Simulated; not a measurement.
## Structures of FeSb$_{2}$: which is lowest?

Plane-wave DFT with scalar-relativistic PAW potentials, cutoff 420 eV, Γ-centred meshes chosen by cell and gap, Gaussian smearing with energies taken to zero width. Every cell was relaxed (cell and atoms) in a run of its own, within the symmetry of its start. Functional: PBE.

Relaxed structures (starts from databases or built by putting these elements on another compound's sites):
A. I4/mmm, 3 atoms in the computed cell, a = 3.170 Å, c = 12.838 Å; sites (symmetry × multiplicity) Fe 4/mmm × 2, Sb 4mm × 4; start: built
B. Pnnm, 6 atoms in the computed cell, a = 5.760 Å, b = 6.513 Å, c = 3.310 Å; sites (symmetry × multiplicity) Fe ..2/m × 2, Sb ..m × 4; start: database

Rank them by energy. Could pressure change the order?

| structure | group | E − E(lowest) (meV/atom) | V (Å³/atom) | gap on mesh (eV) |
| --- | --- | --- | --- | --- |
| B | Pnnm | 0.0 | 20.70 | 0.00 |
| A | I4/mmm | 164 | 21.49 | 0.00 |

B is lowest, 164 meV/atom under A. The lowest is also the densest of these, so pressure wouldn't bring one of the others in at first order. Other structures may lie lower than all of these, and vibrations aren't counted.

Spin-orbit coupling is left out, which matters for the bands of heavy elements. Only parallel moments were tried here. Magnetic cells started from one order each; another order can shift an energy by tens of meV per atom.

Of two timed runs behind this (PBE cell relaxation; inputs of 3 to 6 atoms), the shorter took 1.7 min of wall time and the longer 18 min, on 1 to 4 threads of Arm Neoverse V2 or Intel Xeon 6975P-C (Granite Rapids). Launch command of the longer: `dft run input.yaml --threads 1 --pin off --max-ram 2560MiB --backend cpu --events-out ev --progress --plain --runs-dir out`. The hosts were shared, so the times are rough. The program was a development build.
